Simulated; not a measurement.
## MnIr under changes of volume

One of the cells (13.535 Å³/atom); the others are scaled copies at fixed shape and fractional positions:

```
CELL_PARAMETERS angstrom
2.72590 0.00000 0.00000
0.00000 2.72590 0.00000
0.00000 0.00000 3.64300
ATOMIC_POSITIONS crystal
Ir 0.00000 0.00000 0.00000
Mn 0.50000 0.50000 0.50000
```

```yaml
Program: an electronic-structure code
Functional: HSE06
Potentials_or_basis: built-in PAW
Cutoff: "420 eV (not typed: the program's choice for these potentials)"
k_mesh: 6 × 6 × 4
Occupations: fermi-dirac, width 0.05 eV
Spin: collinear spin, ferromagnetic start
Starting_moments: "[0.6, 4.0] μB"
```

```csv
volume (Å³/atom),energy over the lowest point (meV/atom),pressure (GPa),moment (μB per cell)
12.723,?,?,?
12.993,110.50,26.6,3.81
13.264,70.89,20.4,3.83
13.535,40.69,15.1,3.86
13.805,19.35,10.2,3.89
14.076,6.04,5.7,3.89
14.347,0.00,1.6,3.89
```

Question: What does the run at 12.723 Å³/atom give?

Answer: Energy over the lowest point 161.63 meV/atom; pressure 33.6 GPa; moment 3.78 μB per cell.

Worked out: A Birch-Murnaghan fit of order 3 (a polynomial in V^(-2/3)) to the other rows has its minimum at 14.45 Å³/atom, just outside them, with B0 = V·E''(V) = 208 GPa and B' = 3.4 at fixed shape and positions, which overstates the stiffness. It gives 160.32 meV/atom at 12.723 Å³/atom, against the run's 161.63, and -dE/dV = 32.8 GPa, against 33.6. A parabola through the other rows of the moment, of slope 0.166 μB per Å³/atom there, extrapolates to 3.76 μB, against the run's 3.78.

Energies are extrapolated to zero smearing.

Caveats: all runs use coarse meshes; the magnetic or orbital state may not be the lowest; the PAW data sets come from PBE, with cores solved anew for the run's functional, which leaves a small shift of forces and pressure; the thresholds are loose for stress.

Timing: 7 timed runs behind this (HSE06 single point; inputs of 2 atoms) took 29 to 55 s of wall time each (median 37 s), on one NVIDIA H100 GPU, with 2 threads of AMD EPYC 7R13 (Zen 3). The hosts were shared, and the program was a development build.
